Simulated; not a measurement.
Field gradients at the nuclei in Ta2C

The cell is a structure deposited in the COD, taken as it stands.

```cif
data_structure
_symmetry_space_group_name_H-M 'P 1'
_symmetry_Int_Tables_number 1
_cell_length_a 3.1059
_cell_length_b 3.1059
_cell_length_c 4.9464
_cell_angle_alpha 90.000
_cell_angle_beta 90.000
_cell_angle_gamma 120.000
_cell_volume 41.32
loop_
_atom_site_label
_atom_site_type_symbol
_atom_site_fract_x
_atom_site_fract_y
_atom_site_fract_z
_atom_site_occupancy
Ta1 Ta 0.33333 0.66667 0.25201 1
Ta2 Ta 0.66667 0.33333 0.74799 1
C3 C 0.00000 0.00000 0.00000 1
```

Sites (sets of like atoms) are named by element and the number of their first atom in this list.

Method: Kohn–Sham DFT, PBE, plane waves and PAW, scalar-relativistic, 420 eV cutoff, Γ-centred 16×16×9 k-points, Fermi–Dirac smearing 0.02 eV.

C_Q = eQV_zz/h, which is 24.18 MHz for Q = 1 b and V_zz = 10²¹ V/m²; η = (V_xx − V_yy)/V_zz.

Ta-181: I = 7/2, Q = 3170 mb. Quadrupole moments are those of Pyykkö's year-2017 table.

(1) What field gradients does the calculation give at each kind of site?

Results:

(1) 

```csv
site,atoms (order as listed),first shell,"V_xx, V_yy, V_zz (10²¹ V/m²)",η,C_Q (MHz)
Ta,"1, 2",3 C at 2.18 Å,"4.14, 4.14, -8.27",0.00,-634
C,3,6 Ta at 2.18 Å,"0.003, 0.003, -0.006",0.00,–
```

An axis of threefold or higher order runs through Ta and C, so V_zz lies along it and η is zero.

C has no stable isotope with a ground-state quadrupole moment in the table, so no C_Q is given.

With no gap above 0.1 eV, as in a metal, the gradients converge slowly in k; expect changes of a tenth or more on a denser mesh. Without spin–orbit coupling the gradients at and beside Ta can be off by some per cent, at some sites by more. With these PAW files V_zz is typically within 2 to 3 % of all-electron values, but misses above 10 % occur on Ta.

Run time: the run behind this (3 atoms in its input) took 17 s of wall time on one thread of Intel Xeon Platinum 8259CL (Skylake/Cascade Lake), with a peak memory of 0.55 GiB. The command was `dft run input.yaml --threads 1 --pin off --max-ram 3072MiB --backend cpu --events-out ev --progress --plain --runs-dir out`. The host was shared with other jobs. The program was a development build.
